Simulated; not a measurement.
Runs of the program on BaAs2Pd2. Symmetry: P4/mmm, No. 123, tetragonal system. The conventional cell has a = 4.376 Å, b = 4.376 Å, c = 5.785 Å, α = 90.00°, β = 90.00°, γ = 90.00°. Ba (site symmetry 4/mmm) has 8 As at 3.48 Å and 8 Pd at 3.63 Å as nearest neighbours. Pd (site symmetry mmm) has 4 As at 2.55 Å as nearest neighbours. As (site symmetry 4mm) is surrounded by 4 Pd at 2.55 Å and 1 As at 2.60 Å. The cell is a database's computed one.

```csv
task,level,spin,cell,k mesh,points for each segment of the path,gap on the mesh (eV),pressure (GPa),relaxed volume (Å³/atom),largest force (eV/Å)
relaxation of cell and atoms,PBEsol,off,relaxed,6 × 6 × 5,-,-,0.0,21.16,0.01
band structure,BLYP,off,as given,6 × 6 × 5,14,none,8.0,-,1.01
band structure,PBEsol,"SOC, no magnetisation",as given,5 × 5 × 4,14,none,-1.8,-,0.28
relaxation of cell and atoms,RPBE,off,relaxed,6 × 6 × 5,-,-,0.0,23.35,-
band structure,LDA,"SOC, no magnetisation",as given,5 × 5 × 4,14,none,(a),-,0.08
band structure,RPBE,off,as given,6 × 6 × 5,14,none,4.9,-,0.73
band structure,PBEsol,off,as given,6 × 6 × 5,14,none,-1.9,-,0.34
band structure,revPBE,off,as given,6 × 6 × 5,14,none,(b),-,0.70
```

Alike in all rows: potentials or basis built-in PAW; cutoff (eV) 420; smearing fermi-dirac 0.05 eV.

Q: Estimate the missing entries.

A: (a) -4.3; (b) 4.2.

Caveats: the PAW data sets come from PBE, with cores solved anew for the run's functional, which leaves a small shift of forces and pressure; spin-orbit coupling is left out, which moves the levels of the heavy elements (some runs); the plane-wave basis is chosen anew once the cell has moved, so the energies of steps on either side of that aren't comparable (some runs); forces of over 1 eV/Å show positions far from the minimum, so gaps and moduli don't describe the material at rest (some runs).

A k mesh can miss the band edges, and rows without SOC leave out spin-orbit coupling on As, Ba, Pd.

A gap of «none» marks a metal or a gap under the smearing width.

Time and hardware: 8 timed runs behind this (inputs of 5 atoms) needed 38 s to 11 min of wall time each (median 57 s), on 2 threads of AMD EPYC 7571. Among them: BLYP band structure, 38 s; RPBE band structure, 39 s; revPBE band structure, 54 s; PBEsol cell relaxation, 59 s; PBEsol band structure with spin-orbit coupling, 11 min; LDA band structure with spin-orbit coupling, 11 min. Launch command: `dft run input.yaml --threads 2 --pin off --max-ram 5632MiB --backend cpu --events-out ev --progress --plain --runs-dir out`. Each time covers all that its run computed. The hosts were shared with other jobs. The program was a development build.
